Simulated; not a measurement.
**Calculated with an electronic-structure code: TiRh, settings compared**

Launch command:

```bash
dft run input.yaml --threads 1 --pin off --max-ram 2560MiB --backend cpu --events-out ev --progress --plain --runs-dir out
```

The input file (plane waves):

```yaml
crystal:
  lattice:
    - [4.143672, 0.0, 0.0]
    - [0.0, 4.143672, 0.0]
    - [0.0, 0.0, 3.330428]
  atoms:
    - { symbol: Rh, position: [0.0, 0.0, 0.0] }
    - { symbol: Ti, position: [0.0, 0.5, 0.5] }
    - { symbol: Ti, position: [0.5, 0.0, 0.5] }
    - { symbol: Rh, position: [0.5, 0.5, 0.0] }
  symmetry: { tolerance: 0.0003 }
kpoints:
  mp_grid: { grid: [4, 4, 5], shift: [0, 0, 0] }
magnetization:
  spin_polarized: false
scf:
  occupations: { method: fermi_dirac }
hamiltonian:
  pseudopotentials: { kind: paw }
  xc: pbe
basis:
  ecutwfc: 420
output:
  forces: true
  stress: true
  eigenvalues: true
```

Origin of the cell: a database entry, scaled a little.

The smearing width isn't typed, so it takes its default of 0.1 eV.

Output of this run (shortened):

```
SCF iter   1: F=—  HF=-17808.027313 eV  Δρ=3.32e-3  dr2=2.13e-3
SCF iter   2: F=—  HF=-17808.028656 eV  Δρ=1.61e-3  dr2=6.55e-4
SCF iter   3: F=—  HF=-17808.028589 eV  Δρ=3.18e-4  dr2=8.16e-5
SCF iter   4: F=—  HF=-17808.028455 eV  Δρ=9.27e-5  dr2=6.54e-6
SCF iter   5: F=—  HF=-17808.028453 eV  Δρ=3.29e-5  dr2=3.38e-7
SCF iter   6: F=-17808.028453 eV  HF=-17808.028453 eV  Δρ=5.76e-6  dr2=6.16e-9
SCF 1 converged in 6 iterations: F = -17808.028453 eV  dr2 = 6.16e-9
SCF converged after 6 iterations
Free energy (F): -17808.028453 eV
Harris-Foulkes:  -17808.028453 eV  (|F-HF|=8.48e-10)
Internal energy: -17807.875295 eV  (E = F + TS)
E sigma→0 (E₀):  -17807.951874 eV
Entropy (-TS):   -0.153158 eV (-38.289 meV/atom)
Fermi energy:    19.413883 eV
--- Per-component energies (eV) ---
  E_band       = -464.404855
  E_kinetic    = 1698.882640
  E_local      = -4793.771379  (includes V_loc(G=0)·N_el)
  E_nonlocal   = 723.131560
  E_hartree    = 1798.721214
  E_xc         = -642.798502
  E_vxc        = -806.493419  (∫ρ·V_xc dr)
  E_paw        = -9268.692270  (= ΣΔE_a)
  E_vpaw       = -883.598410  (= ΣTr[D̂ρ^β])
  E_aug_tail   = 0.001899  (compensation charges beyond the density's cutoff)
  E_ewald      = -7323.350456
  E_smearing   = -0.153158  (= −TS)
  Σ components = -17808.028453   (vs F -17808.028453, Δ=0.00e0)
--- Forces (eV/Å), atoms counted from 1 ---
  atom   1  Rh     0.000000     0.000000     0.000000
  atom   2  Ti    -0.000000    -0.000000     0.000000
  atom   3  Ti     0.000000    -0.000000     0.000000
  atom   4  Rh     0.000000     0.000000     0.000000
  max |Σ_I F_I| component: 0.0 eV/Å
--- Stress (GPa, compression-positive) ---
        9.528563       0.000000       0.000000
       -0.000000       9.528563       0.000000
        0.000000       0.000000      12.443558
  P = ⅓ Tr σ = 10.5002 GPa (105.002 kbar)
```

The same input was run again with these changes:

1. `accuracy` default → high
2. `accuracy` default → high; `scf.n_extra_bands` default → 32
3. `scf.occupations.method` fermi_dirac → cold; `scf.occupations.width` default → 0.1; `scf.convergence.dr2_threshold` default → 1.0e-11; `scf.initial_density.chi_scale` default → 0.3
4. `basis.ecutrho_ratio` default → 0; `scf.max_iter` default → 50

```tsv
run	end	SCF iterations	P (GPa)	max force component (eV/Å)	moment (μB)	ΔE(σ→0) (meV/atom)
base	converged	6	10.50	0.000	–	0
1	converged	8	10.50	0.000	–	0.00
2	converged	8	10.50	0.000	–	0.00
3	converged	13	10.21	0.000	–	-0.34
4	input refused	0	–	–	–	–
```

Energies are compared only where functional, datasets, charge and starting cell are the same.

Caveats of the base run: no moments, though an odd count or open d shells may carry them; the k mesh is coarse if the cell is a metal.

Time of the base run: 2 s on 1 thread of Arm Neoverse V1 (shared host), peak memory 0.33 GiB, from the program's own first density.
